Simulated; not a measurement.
## MgS: relaxation of cell and atoms with PBEsol

Crystal: MgS.

```
CELL_PARAMETERS angstrom
4.03462 0.00000 0.00000
-2.01731 3.49409 0.00000
0.00000 0.00000 6.43229
ATOMIC_POSITIONS crystal
S 0.66667 0.33333 0.87924
S 0.33333 0.66667 0.37924
Mg 0.33333 0.66667 0.99575
Mg 0.66667 0.33333 0.49575
```

The cell comes from a database or a generator and needn't be the stable form of this composition.

```
Program             : unnamed code
Task                : relaxation of cell and atoms
Functional          : PBEsol
Potentials or basis : all-electron LAPW, scalar-relativistic
Basis error allowed : 0.002 eV/atom
k mesh              : 8 × 8 × 4
Occupations         : fermi-dirac, width 0.05 eV
Spin                : no spin polarisation
Target pressure     : 20 GPa
```

```yaml
Relaxed_volume: 16.99 Å³/atom
Relaxed_cell: a = 4.005 Å, b = 4.005 Å, c = 4.890 Å, α = 90.00°, β = 90.00°, γ = 120.00°
Space_group_after_relaxing_to_0.05_Å: P6_3/mmc (No. 194)
Energy_change_on_relaxing_the_enthalpy_is_what_falls: +210.4 meV/atom
Ionic_steps: 12
Pressure_after_relaxing: 20.0 GPa
Band_gap_on_the_k_mesh: 3.04 eV
```

The path:
```csv
step,energy change (eV),largest force (eV/Å),volume (Å³)
1,0.0000,0.0447,90.68
2,0.3276,0.0217,78.69
3,1.1941,0.1842,70.20
4,1.0864,0.1509,70.80
5,0.8778,0.3848,71.34
6,0.8296,0.7365,69.98
7,0.8245,0.0149,68.13
8,0.8448,0.0005,67.96
9,0.8450,0.0002,67.95
10,0.8410,0.0002,67.95
11,0.8417,0.0001,67.95
12,0.8417,0.0001,67.95
```

Final structure:
```
S Mg
1.0
     4.00544    0.00000    0.00000
    -2.00272    3.46881    0.00000
     0.00000    0.00000    4.89045
S Mg
2 2
Direct
  0.66667 0.33333 0.93750
  0.33333 0.66667 0.43750
  0.33333 0.66667 0.93750
  0.66667 0.33333 0.43750
```

It took 65 s on 2 threads of Arm Neoverse V2, with other jobs on the host, peak memory 0.31 GiB.

Caveat: the volume moved by over 15 %. A k mesh can miss the band edges.
